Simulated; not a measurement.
**Substitutions in Co**

These are results of DFT PBE, scalar-relativistic, plane waves, PAW, not measurements. Run with 420 eV cutoff, 18×18×6 k-mesh, Gaussian smearing of 0.10 eV, collinear spin.

Reference structure (relaxed):

```cif
data_structure
_symmetry_space_group_name_H-M 'P6_3/mmc'
_symmetry_Int_Tables_number 194
_cell_length_a 2.4916
_cell_length_b 2.4916
_cell_length_c 8.0933
_cell_angle_alpha 90.000
_cell_angle_beta 90.000
_cell_angle_gamma 120.000
_cell_volume 43.51
loop_
_atom_site_label
_atom_site_type_symbol
_atom_site_symmetry_multiplicity
_atom_site_Wyckoff_symbol
_atom_site_fract_x
_atom_site_fract_y
_atom_site_fract_z
_atom_site_occupancy
Co1 Co 2 a 0.00000 0.00000 0.00000 1
Co2 Co 2 c 0.33333 0.66667 0.25000 1
```

Each substitution replaces an element on all its sites; cell and atoms are then relaxed within the symmetry of the start. The crystals needn't be the stable forms of their compositions. Lengths are those of the primitive cell. Mesh and smearing follow each crystal's size and gap, and collinear spin was kept, from parallel moments, in Co alone; the others ran without spin polarisation.

Spin-orbit coupling is left out, which matters for the bands and energies of heavy elements.

Q: Give the relaxed structure after Co→Ir.

A:
```cif
data_structure
_symmetry_space_group_name_H-M 'P6_3/mmc'
_symmetry_Int_Tables_number 194
_cell_length_a 2.7395
_cell_length_b 2.7395
_cell_length_c 8.9400
_cell_angle_alpha 90.000
_cell_angle_beta 90.000
_cell_angle_gamma 120.000
_cell_volume 58.10
loop_
_atom_site_label
_atom_site_type_symbol
_atom_site_symmetry_multiplicity
_atom_site_Wyckoff_symbol
_atom_site_fract_x
_atom_site_fract_y
_atom_site_fract_z
_atom_site_occupancy
Ir1 Ir 2 a 0.00000 0.00000 0.00000 1
Ir2 Ir 2 c 0.33333 0.66667 0.25000 1
```
It takes space group P6_3/mmc (No. 194, hexagonal). Conventional cell: a = 2.739 Å, b = 2.739 Å, c = 8.940 Å, α = 90.00°, β = 90.00°, γ = 120.00°. Around Ir (site symmetry -3m) lie 12 Ir at 2.74 Å. Around Ir (site symmetry -6m2) lie 12 Ir at 2.74 Å.

Q: Give the relaxed structure after Co→Cd.

A:
```cif
data_structure
_symmetry_space_group_name_H-M 'P6_3/mmc'
_symmetry_Int_Tables_number 194
_cell_length_a 3.0278
_cell_length_b 3.0278
_cell_length_c 11.5947
_cell_angle_alpha 90.000
_cell_angle_beta 90.000
_cell_angle_gamma 120.000
_cell_volume 92.06
loop_
_atom_site_label
_atom_site_type_symbol
_atom_site_symmetry_multiplicity
_atom_site_Wyckoff_symbol
_atom_site_fract_x
_atom_site_fract_y
_atom_site_fract_z
_atom_site_occupancy
Cd1 Cd 2 a 0.00000 0.00000 0.00000 1
Cd2 Cd 2 c 0.33333 0.66667 0.25000 1
```
The structure is hexagonal, space group P6_3/mmc (No. 194). The conventional cell has a = 3.028 Å, b = 3.028 Å, c = 11.595 Å, α = 90.00°, β = 90.00°, γ = 120.00°. Cd (site symmetry -3m) has 12 Cd at 3.03 to 3.39 Å as nearest neighbours. Cd (site symmetry -6m2) is surrounded by 12 Cd at 3.03 to 3.39 Å.

Cost: 5 of the runs behind this (PBE cell relaxation; inputs of 4 atoms) needed 52 s to 5.8 min of wall time each (median 65 s), on one thread of Arm Neoverse V2. Launch command: `dft run input.yaml --threads 1 --pin off --max-ram 2560MiB --backend cpu --events-out ev --progress --plain --runs-dir out`. The hosts were shared with other jobs. The program was a development build.
